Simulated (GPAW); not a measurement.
# MnS (Fm-3m) in GPAW: notebook

The runs below take MnS through equation of state, band structure, with PBEsol+D4, PBE+D3, LDA, PBEsol+D3(BJ).

Everything below comes from runs of GPAW 26.7.0. Logs are shortened: lines on timing, memory, paths and dates and some standing lists are left out, and cuts for length are marked. The log counts tension as positive stress, the text compression.

## Step 1: The structure

The structure is cubic, space group Fm-3m (No. 225). Conventional cell: a = 5.209 Å, b = 5.209 Å, c = 5.209 Å, α = 90.00°, β = 90.00°, γ = 90.00°. Around Mn (site symmetry m-3m) lie 6 S at 2.60 Å. S (site symmetry m-3m) is surrounded by 6 Mn at 2.60 Å.

## Step 2: Equation of state, PBEsol+D4, collinear spin, ferromagnetic start

Input file run.py:

```python
import spglib
from ase import Atoms
from ase.calculators.mixing import SumCalculator
from ase.eos import EquationOfState
from ase.io import Trajectory, read
from ase.units import GPa
from dftd4.ase import DFTD4
from gpaw import GPAW, PW, setup_paths

setup_paths.insert(0, '.')

atoms = read('MnS.cif')
cell, positions, numbers = spglib.find_primitive(
    (atoms.cell[:], atoms.get_scaled_positions(), atoms.numbers), symprec=1e-4)
atoms = Atoms(numbers, cell=cell, scaled_positions=positions, pbc=True)
atoms.set_initial_magnetic_moments([4.0, 0.0])

traj = Trajectory('eos.traj', 'w')
volumes, energies = [], []
for x in [0.94, 0.96, 0.98, 1.0, 1.02, 1.04, 1.06]:
    a = atoms.copy()
    a.set_cell(atoms.cell * x**(1 / 3), scale_atoms=True)
    calc = GPAW(mode=PW(600),
                xc='PBEsol',
                kpts={'size': (7, 7, 7), 'gamma': True},
                occupations={'name': 'fermi-dirac', 'width': 0.05},
                nbands=21,
                convergence={'density': 1e-05, 'energy': 1e-05},
                maxiter=150,
                txt=f'eos-{x:.2f}.txt')
    a.calc = SumCalculator([calc, DFTD4(method='pbesol')])
    energies.append(a.get_potential_energy())
    volumes.append(a.get_volume())
    p = -a.get_stress()[:3].mean() / GPa
    calc.write(f'eos-{x:.2f}.gpw')
    traj.write(a)
    print(f'{x:.2f} {volumes[-1]:10.4f} A^3 {energies[-1]:14.6f} eV {p:9.3f} GPa', flush=True)

v0, e0, B = EquationOfState(volumes, energies, eos='birchmurnaghan').fit()
print(f'V0 = {v0:.4f} A^3, E0 = {e0:.6f} eV, B0 = {B / GPa:.2f} GPa')
```

Input file MnS.cif:

```cif
data_MnS
_cell_length_a 5.20900000
_cell_length_b 5.20900000
_cell_length_c 5.20900000
_cell_angle_alpha 90.00000000
_cell_angle_beta 90.00000000
_cell_angle_gamma 90.00000000
_space_group_name_H-M_alt 'Fm-3m'
_space_group_name_Hall '-F 4 2 3'
_space_group_IT_number 225
loop_
_space_group_symop_operation_xyz
'x,y,z'
'-x,-y,-z'
'-y,x,z'
'y,-x,-z'
'-x,-y,z'
'x,y,-z'
'y,-x,z'
'-y,x,-z'
'x,-y,-z'
'-x,y,z'
'-y,-x,-z'
'y,x,z'
'-x,y,-z'
'x,-y,z'
'y,x,-z'
'-y,-x,z'
'z,x,y'
'-z,-x,-y'
'z,-y,x'
'-z,y,-x'
'z,-x,-y'
'-z,x,y'
'z,y,-x'
'-z,-y,x'
'-z,x,-y'
'z,-x,y'
'-z,-y,-x'
'z,y,x'
'-z,-x,y'
'z,x,-y'
'-z,y,x'
'z,-y,-x'
'y,z,x'
'-y,-z,-x'
'x,z,-y'
'-x,-z,y'
'-y,z,-x'
'y,-z,x'
'-x,z,y'
'x,-z,-y'
'-y,-z,x'
'y,z,-x'
'-x,-z,-y'
'x,z,y'
'y,-z,-x'
'-y,z,x'
'x,-z,y'
'-x,z,-y'
'x,y+1/2,z+1/2'
'-x,-y+1/2,-z+1/2'
'-y,x+1/2,z+1/2'
'y,-x+1/2,-z+1/2'
[... 63 lines left out ...]
'-z+1/2,y,-x+1/2'
'z+1/2,-x,-y+1/2'
'-z+1/2,x,y+1/2'
'z+1/2,y,-x+1/2'
'-z+1/2,-y,x+1/2'
'-z+1/2,x,-y+1/2'
'z+1/2,-x,y+1/2'
'-z+1/2,-y,-x+1/2'
'z+1/2,y,x+1/2'
'-z+1/2,-x,y+1/2'
'z+1/2,x,-y+1/2'
'-z+1/2,y,x+1/2'
'z+1/2,-y,-x+1/2'
'y+1/2,z,x+1/2'
'-y+1/2,-z,-x+1/2'
'x+1/2,z,-y+1/2'
'-x+1/2,-z,y+1/2'
'-y+1/2,z,-x+1/2'
'y+1/2,-z,x+1/2'
'-x+1/2,z,y+1/2'
'x+1/2,-z,-y+1/2'
'-y+1/2,-z,x+1/2'
'y+1/2,z,-x+1/2'
'-x+1/2,-z,-y+1/2'
'x+1/2,z,y+1/2'
'y+1/2,-z,-x+1/2'
'-y+1/2,z,x+1/2'
'x+1/2,-z,y+1/2'
'-x+1/2,z,-y+1/2'
'x+1/2,y+1/2,z'
'-x+1/2,-y+1/2,-z'
'-y+1/2,x+1/2,z'
'y+1/2,-x+1/2,-z'
'-x+1/2,-y+1/2,z'
'x+1/2,y+1/2,-z'
'y+1/2,-x+1/2,z'
'-y+1/2,x+1/2,-z'
'x+1/2,-y+1/2,-z'
'-x+1/2,y+1/2,z'
'-y+1/2,-x+1/2,-z'
'y+1/2,x+1/2,z'
'-x+1/2,y+1/2,-z'
'x+1/2,-y+1/2,z'
'y+1/2,x+1/2,-z'
'-y+1/2,-x+1/2,z'
'z+1/2,x+1/2,y'
'-z+1/2,-x+1/2,-y'
'z+1/2,-y+1/2,x'
'-z+1/2,y+1/2,-x'
'z+1/2,-x+1/2,-y'
'-z+1/2,x+1/2,y'
'z+1/2,y+1/2,-x'
'-z+1/2,-y+1/2,x'
'-z+1/2,x+1/2,-y'
'z+1/2,-x+1/2,y'
'-z+1/2,-y+1/2,-x'
'z+1/2,y+1/2,x'
'-z+1/2,-x+1/2,y'
'z+1/2,x+1/2,-y'
'-z+1/2,y+1/2,x'
'z+1/2,-y+1/2,-x'
'y+1/2,z+1/2,x'
'-y+1/2,-z+1/2,-x'
'x+1/2,z+1/2,-y'
'-x+1/2,-z+1/2,y'
'-y+1/2,z+1/2,-x'
'y+1/2,-z+1/2,x'
'-x+1/2,z+1/2,y'
'x+1/2,-z+1/2,-y'
'-y+1/2,-z+1/2,x'
'y+1/2,z+1/2,-x'
'-x+1/2,-z+1/2,-y'
'x+1/2,z+1/2,y'
'y+1/2,-z+1/2,-x'
'-y+1/2,z+1/2,x'
'x+1/2,-z+1/2,y'
'-x+1/2,z+1/2,-y'
loop_
_atom_site_label
_atom_site_type_symbol
_atom_site_symmetry_multiplicity
_atom_site_Wyckoff_symbol
_atom_site_fract_x
_atom_site_fract_y
_atom_site_fract_z
_atom_site_occupancy
Mn1 Mn 4 a 0.0000000000 0.0000000000 0.0000000000 1
S1 S 4 b 0.5000000000 0.0000000000 0.0000000000 1
```

Potentials or basis: PAW data sets generated in the run's folder for this functional, pw.

Run with:

```console
gpaw-setup -f PBEsol Mn S
OMP_NUM_THREADS=1 python run.py
```

What it wrote:

```text
__  _  _
 | _ |_)|_||  |
 |__||  | ||/\| - 26.7.0

Input parameters:
  mode=PW(ecut=600.0),
  convergence={'density': 1e-05, 'energy': 1e-05},
  kpts=MonkhorstPack(size=(7, 7, 7), gamma=True),
  maxiter=150,
  nbands=21,
  occupations=Occupations(name='fermi-dirac', width=0.05),
  xc=XC(name='PBEsol')

Diagonalizing LCAO Hamiltonian
Converting LCAO to pw mode

               S

       Mn

Atoms  # Å, Bohr magnetons
|   | symbol |        x |        y |        z |    initial magnetic moments |
|---|--------|----------|----------|----------|-----------------------------|
| 0 |     Mn | 0.000000 | 0.000000 | 0.000000 | ( 0.0000,  0.0000,  4.0000) |
| 1 |      S | 2.551332 | 2.551332 | 2.551332 | ( 0.0000,  0.0000,  0.0000) |

Unit cell  # Å
| periodic |        x |        y |        z |  lengths |    angles |
|----------|----------|----------|----------|----------|-----------|
|      yes | 0.000000 | 2.551332 | 2.551332 | 3.608128 | 60.000000 |
|      yes | 2.551332 | 0.000000 | 2.551332 | 3.608128 | 60.000000 |
|      yes | 2.551332 | 2.551332 | 0.000000 | 3.608128 | 60.000000 |

Number of symmetries: 48
Symmetry operations  # r_c * U_cc + t_c -> r_c
|    | kind |            matrix            |
|----|------|------------------------------|
|  0 |  σ   |  1, 0, 0,  1, 0,-1,  1,-1, 0 |
|  1 |  C2  |  1, 0, 0,  1,-1, 0,  1, 0,-1 |
|  2 |  E   |  1, 0, 0,  0, 1, 0,  0, 0, 1 |
|  3 |  σ   |  1, 0, 0,  0, 0, 1,  0, 1, 0 |
|  4 |  C4  |  1, 0,-1,  1, 0, 0,  1,-1, 0 |
|  5 |  S6  |  1, 0,-1,  1,-1, 0,  1, 0, 0 |
|  6 |  σ   |  1, 0,-1,  0, 1,-1,  0, 0,-1 |
|  7 |  C3  |  1, 0,-1,  0, 0,-1,  0, 1,-1 |
|  8 |  S6  |  1,-1, 0,  1, 0, 0,  1, 0,-1 |
|  9 |  C4  |  1,-1, 0,  1, 0,-1,  1, 0, 0 |
| 10 |  C3  |  1,-1, 0,  0,-1, 1,  0,-1, 0 |
| 11 |  σ   |  1,-1, 0,  0,-1, 0,  0,-1, 1 |
| 12 |  σ   |  0, 1, 0,  1, 0, 0,  0, 0, 1 |
| 13 |  C4  |  0, 1, 0,  0, 1,-1, -1, 1, 0 |
| 14 |  C3  |  0, 1, 0,  0, 0, 1,  1, 0, 0 |
| 15 |  S6  |  0, 1, 0, -1, 1, 0,  0, 1,-1 |
| 16 |  C2  |  0, 1,-1,  1, 0,-1,  0, 0,-1 |
| 17 |  σ   |  0, 1,-1,  0, 1, 0, -1, 1, 0 |
| 18 |  S4  |  0, 1,-1,  0, 0,-1,  1, 0,-1 |
| 19 |  C4  |  0, 1,-1, -1, 1, 0,  0, 1, 0 |
| 20 |  C3  |  0, 0, 1,  1, 0, 0,  0, 1, 0 |
| 21 |  σ   |  0, 0, 1,  0, 1, 0,  1, 0, 0 |
| 22 |  S6  |  0, 0, 1,  0,-1, 1, -1, 0, 1 |
| 23 |  C4  |  0, 0, 1, -1, 0, 1,  0,-1, 1 |
| 24 |  S4  |  0, 0,-1,  1, 0,-1,  0, 1,-1 |
| 25 |  C3  |  0, 0,-1,  0, 1,-1,  1, 0,-1 |
| 26 |  C2  |  0, 0,-1,  0,-1, 0, -1, 0, 0 |
| 27 |  S6  |  0, 0,-1, -1, 0, 0,  0,-1, 0 |
| 28 |  S4  |  0,-1, 1,  1,-1, 0,  0,-1, 0 |
| 29 |  C4  |  0,-1, 1,  0, 0, 1, -1, 0, 1 |
| 30 |  C2  |  0,-1, 1,  0,-1, 0,  1,-1, 0 |
| 31 |  σ   |  0,-1, 1, -1, 0, 1,  0, 0, 1 |
| 32 |  C3  |  0,-1, 0,  1,-1, 0,  0,-1, 1 |
| 33 |  S6  |  0,-1, 0,  0, 0,-1, -1, 0, 0 |
| 34 |  S4  |  0,-1, 0,  0,-1, 1,  1,-1, 0 |
| 35 |  C2  |  0,-1, 0, -1, 0, 0,  0, 0,-1 |
| 36 |  C2  | -1, 1, 0,  0, 1, 0,  0, 1,-1 |
| 37 |  S6  | -1, 1, 0,  0, 1,-1,  0, 1, 0 |
| 38 |  S4  | -1, 1, 0, -1, 0, 1, -1, 0, 0 |
| 39 |  C3  | -1, 1, 0, -1, 0, 0, -1, 0, 1 |
| 40 |  S6  | -1, 0, 1,  0, 0, 1,  0,-1, 1 |
| 41 |  C2  | -1, 0, 1,  0,-1, 1,  0, 0, 1 |
| 42 |  C3  | -1, 0, 1, -1, 1, 0, -1, 0, 0 |
| 43 |  S4  | -1, 0, 1, -1, 0, 0, -1, 1, 0 |
| 44 |  C2  | -1, 0, 0,  0, 0,-1,  0,-1, 0 |
| 45 |  i   | -1, 0, 0,  0,-1, 0,  0, 0,-1 |
| 46 |  σ   | -1, 0, 0, -1, 1, 0, -1, 0, 1 |
| 47 |  C2  | -1, 0, 0, -1, 0, 1, -1, 1, 0 |

BZ-sampling:
  Number of BZ points: 343
  Number of IBZ points: 20

  Monkhorst-Pack size: [7, 7, 7]
  Monkhorst-Pack shift: [0, 0, 0]

K-points  # in reciprocal-cell coordinates
|     |                                coordinates |     weight |
|-----|--------------------------------------------|------------|
|   0 | (  0.00000000,   0.00000000,   0.00000000) | 0.00291545 |
|   1 | (  0.14285714,   0.14285714,   0.00000000) | 0.01749271 |
|   2 | (  0.14285714,   0.14285714,   0.14285714) | 0.02332362 |
|   3 | (  0.28571429,   0.14285714,   0.14285714) | 0.03498542 |
|   4 | (  0.28571429,   0.28571429,   0.00000000) | 0.01749271 |
|   5 | (  0.28571429,   0.28571429,   0.14285714) | 0.06997085 |
|   6 | (  0.28571429,   0.28571429,   0.28571429) | 0.02332362 |
|   7 | (  0.42857143,  -0.28571429,  -0.28571429) | 0.03498542 |
|   8 | (  0.42857143,   0.28571429,  -0.42857143) | 0.13994169 |
|   9 | (  0.42857143,   0.28571429,  -0.28571429) | 0.06997085 |
| ... |                                            |            |
|  19 | (  0.42857143,   0.42857143,   0.42857143) | 0.02332362 |

Plane wave coefficients: 1117
Cutoff: 600.0 eV

Spin-components: 2 (collinear spins)
Bands:           21
Projectors:      11
Spin-degeneracy: 1
Datatype:        complex128

Parallelization:
  kpt:    1
  domain: 1
  band:   1

Density:
  Valence electrons: 21.0
  Components: 2
  Grid points: [21 21 21]
  Charge: 0.0  # |e|

Potential:
  Grid points: [21 21 21]

species:
  Mn:
    name:    Manganese
    Z:       25.0
    valence: 15
    core:    10
    charge:  0.0  # [|e|]
    compensation charges:
      type: gauss
      rc: 0.38  # [Å]
      lmax: 2
    cutoffs:
      filter: 2.14  # [Å]
      core: 0.86  # [Å]
    projectors
    | kind |    occ | energy [eV] | rcut [Å] |
    |------|--------|-------------|----------|
    |   3s |  2.000 |     -85.624 |    1.275 |
    |   4s |  2.000 |      -5.124 |    1.275 |
    |   3p |  6.000 |     -54.486 |    1.281 |
    |   4p |  0.000 |      -1.348 |    1.281 |
    |   3d |  5.000 |      -6.794 |    1.138 |
    |    d |        |      20.417 |    1.138 |

    Using partial waves for Mn as LCAO basis

  S:
    name:    Sulfur
    Z:       16.0
    valence: 6
    core:    10
    charge:  0.0  # [|e|]
    compensation charges:
      type: gauss
      rc: 0.24  # [Å]
      lmax: 2
    cutoffs:
      filter: 1.77  # [Å]
      core: 1.66  # [Å]
    projectors
    | kind |    occ | energy [eV] | rcut [Å] |
    |------|--------|-------------|----------|
    |   3s |  2.000 |     -17.192 |    0.974 |
    |   3p |  4.000 |      -6.978 |    0.979 |
    |    s |        |      10.020 |    0.974 |
    |    p |        |      20.234 |    0.979 |
    |    d |        |       0.000 |    0.900 |

    Using partial waves for S as LCAO basis

Reference energy: -42323.512009  # eV

eigensolver:
  PPCG
  Converge bands: occupied
  niter=2

density mixing:
  MSR1-Mixer
  Pratt-step length: 0.05
  Maximum mixing coefficient: 0.75
  Old densities: 10
  SVD Regularization: 0.005
  Good broyden scale: 1.0
  Trust region scale: 1.0
  Backstep threshold: 4.0
  History deletion threshold: 6.0
  Fourier metric: weight=20.0, sigma=0.015

occupation numbers:
  Fermi-Dirac:
    width: 0.0500  # eV

poisson solver:
  ecut: 4800.0  # eV

xc functional:
  name: PBEsol with 2 nearest neighbor stencil

convergence criteria:
- Maximum integral of absolute [dens]ity change: 1e-05 electrons / valence electron
- Maximum [total energy] change in last 3 cyles: 1e-05 eV / valence electron
- Maximum integral of absolute [eigenst]ate change: 4e-08 eV^2 / valence electron
maximum number of iterations: 150

SCF iterations
|iter     | |      energy | eigst |  dens |  magmom |
|---------|-|-------------|-------|-------|---------|
|iter:   1| |  -15.529591 | +0.08 |       |  +4.0037|
|iter:   2| |  -15.523425 | -2.01 | -1.22 |  +4.0217|
|iter:   3| |  -15.540228 | -2.72 | -1.25 |  +4.2697|
|iter:   4| |  -15.533520 | -2.99 | -1.67 |  +4.3596|
|iter:   5| |  -15.534174 | -3.79 | -1.98 |  +4.4172|
|iter:   6| |  -15.535821 | -4.60 | -2.29 |  +4.4913|
|iter:   7| |  -15.535919 | -5.67 | -2.83 |  +4.5095|
|iter:   8| |  -15.535927c| -6.68 | -3.64 |  +4.5130|
|iter:   9| |  -15.535926c| -7.84c| -4.35 |  +4.5127|
|iter:  10| |  -15.535925c| -7.89c| -4.84 |  +4.5125|
|iter:  11| |  -15.535925c| -8.55c| -5.66c|  +4.5125|

Converged in 11 steps
Energy contributions relative to reference atoms: (reference = -42323.512009)

Energy contributions:
  Kinetic:          13.831357
  Coulomb:         -11.568491
  Zero:              0.205174
  External:          0.000000
  Xc:              -17.999448
  Entropy:          -0.009034
  Spinorbit:         0.000000
  ----------------------------
  Free energy:     -15.540442
  Extrapolated:    -15.535925

dipole moment: (-11.293093, -11.293093, -11.293093)  # |e|*Ang

Total magnetic moment: (0.000000, 0.000000, 4.512543)

Local magnetic moments
|        x |        y |        z |
|----------|----------|----------|
| 0.000000 | 0.000000 | 4.007505 |  # Mn   0
| 0.000000 | 0.000000 | 0.095791 |  # S    1

Fermi level: 7.636
Eigenvalues  # (at kpt = [0.000, 0.000, 0.000])
| band index |      eig [eV] | occ [0-1] |      eig [eV] | occ [0-1] |
|------------|---------------|-----------|---------------|-----------|
|          0 |       -73.785 |     1.000 |       -69.382 |     1.000 |
|        ... |               |           |               |           |
|          3 |       -42.704 |     1.000 |       -38.388 |     1.000 |
|          4 |        -7.396 |     1.000 |        -7.070 |     1.000 |
|          5 |         4.299 |     1.000 |         5.919 |     1.000 |
|          6 |         4.299 |     1.000 |         5.919 |     1.000 |
|          7 |         4.299 |     1.000 |         5.919 |     1.000 |
|          8 |         4.407 |     1.000 |         7.740 |     0.111 |
|          9 |         4.407 |     1.000 |         7.740 |     0.111 |
|         10 |         5.678 |     1.000 |         7.740 |     0.111 |
|         11 |         5.678 |     1.000 |         7.848 |     0.014 |
|         12 |         5.678 |     1.000 |         7.848 |     0.014 |
|         13 |         9.711 |     0.000 |        10.667 |     0.000 |
|         14 |        16.286 |     0.000 |        17.430 |     0.000 |
|         15 |        16.286 |     0.000 |        17.430 |     0.000 |
|         16 |        16.286 |     0.000 |        17.430 |     0.000 |
|         17 |        18.137 |     0.000 |        18.367 |     0.000 |
|        ... |               |           |               |           |
|         20 |        20.281 |     0.000 |        21.900 |     0.000 |

No gap
No difference between direct/indirect transitions

Stress tensor  # eV/Ang^3
|         x |         y |         z |
|-----------|-----------|-----------|
|  0.025484 |  0.000000 | -0.000000 |
|  0.000000 |  0.025484 | -0.000000 |
| -0.000000 | -0.000000 |  0.025484 |

# Writing to eos-0.94.gpw (mode='')
```

Wall time 2.9 min (1 thread of Intel Xeon Platinum 8375C at 2.90GHz (Ice Lake), shared host); peak memory 0.27 GiB.

What came out:

```
Equilibrium volume : 15.24 Å³/atom (rough: see the caveat)
Bulk modulus       : 86 GPa (rough)
```

Energy against volume, from the lowest point:
```
volume (Å³/atom)  energy (meV/atom)
          16.607               0.00
          16.961              14.88
          17.314              32.33
          17.667              51.98
          18.021              73.43
          18.374              96.62
          18.727             121.44
```

Caveat: the minimum lies near or beyond the end of the volumes run.

[end of part 1 of 2]
